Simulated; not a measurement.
Theory: DFT PBE, scalar-relativistic, plane waves, PAW. Cutoff 420 eV, Γ-centred meshes of about 0.25 Å⁻¹ or finer for metals and 0.3 Å⁻¹ for insulators (2π included), Gaussian smearing. No spin polarisation.

Relaxed structures of MgSe, with energies over the first row. Coordination counts Se atoms around Mg (those within 1.25 times the shortest such distance or 1.15 times the sum of covalent radii).

| # | form | sites | V (Å³/atom) | coordination | ΔE (meV/atom) |
| --- | --- | --- | --- | --- | --- |
| 1 | zinc blende type, F-43m | Mg 4a; Se 4d | 26.9 | Mg 4 | 0 |
| 2 | rock salt type, Fm-3m | Mg 4b; Se 4a | 20.9 | Mg 6 | 15 |
| 3 | P6_3/mmc | Mg 4f; Se 2d, 2a | 20.9 | Mg 6 | 17 |
| 4 | nickel arsenide type, P6_3/mmc | Mg 2a; Se 2c | 21.0 | Mg 6 | 21 |
| 5 | P6_3/mmc | Mg 2d; Se 2c | 25.1 | Mg 5 | 38 |

A further structure, relaxed alike:

Space group P6_3mc (No. 186). a = 4.258 Å, b = 4.258 Å, c = 6.863 Å, α = 90.00°, β = 90.00°, γ = 120.00°
```tsv
atom	site	symmetry	x	y	z
Mg	2b	3m.	0.6667	0.3333	0.4980
Se	2b	3m.	0.6667	0.3333	0.8770
```

Q: Where does it fall in the ranking, and at what energy?

A: It is the lowest, 5 meV/atom below row 1, with space group P6_3mc (No. 186) and 26.9 Å³/atom; it is of the wurtzite type. Counting Se atoms around Mg, this cell and row 1 both have Mg 4. Mg is surrounded by 4 Se at 2.59–2.60 Å; around Se lie 4 Mg at 2.59–2.60 Å.

With atoms moved at random, row 1, row 2 and the further cell came back. Row 3, row 4 and row 5 had no clear such test and can be saddle points. Row 2 has the structure into which a cell as deposited in COD relaxes. Some types were kept out of the candidates beforehand, so the set may lack a known form.

Wall-clock times, where recorded: PBE cell relaxation (7 runs, 2 to 8 atoms), 1.8 to 30 s each on one thread; PBE phonon run, 49 s on 3 threads. They ran on AMD EPYC 9R45 (Zen 5). Launch command of the longest: `dft run input.yaml --threads 3 --pin off --max-ram 7680MiB --backend cpu --events-out ev --progress --plain --runs-dir out`. Each time covers all that its run computed. The hosts were shared, so the times are rough. The program was a development build.
